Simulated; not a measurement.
# Ga₂O₃: Ge on a Ga site

Method: DFT LDA, scalar-relativistic, plane waves, PAW. Run with 420 eV cutoff, 2×2×2 k-mesh, shifted by half a step, Gaussian smearing of 0.01 eV, collinear spin.

Host crystal, relaxed:

```
Ga O
1.0
     6.06754   -1.50789    0.00080
     6.06754    1.50789    0.00080
    -1.36701    0.00000    5.58620
Ga O
4 6
Direct
  0.34111 0.34111 0.68569
  0.65889 0.65889 0.31431
  0.90930 0.90930 0.20494
  0.09070 0.09070 0.79506
  0.50357 0.50357 0.74420
  0.49643 0.49643 0.25580
  0.82692 0.82692 0.43780
  0.17308 0.17308 0.56220
  0.16569 0.16569 0.10935
  0.83431 0.83431 0.89065
```

Supercell of 40 atoms, rows in host cell vectors: 1 0 1; -1 2 0; -2 2 1. Atoms relax at the host's cell from a start displaced at random by 0.06 Å near the defect, so other minima may exist. The cell is small, so energies carry finite-size errors of tenths of an eV. The host's Kohn–Sham gap is 2.49 eV.

Starting moments were lost in some runs.

Defect: Ge on a Ga site at (0.341, 0.341, 0.686) of the host cell.

Task: Does the neutral defect carry a moment, and how do its surroundings relax?

Result: It adds no moment. The nearest neighbours before are 1 O at 1.92 Å, 2 O at 1.93 Å, 1 O at 1.99 Å, 2 O at 2.05 Å; after relaxation the atoms near the site are 2 O at 1.88 Å, 1 O at 1.89 Å, 1 O at 1.94 Å, 2 O at 1.99 Å; the largest move is 0.06 Å.

Cost: 2 runs of about 30 core-minutes in all, on AMD EPYC (Zen 3) (shared hosts).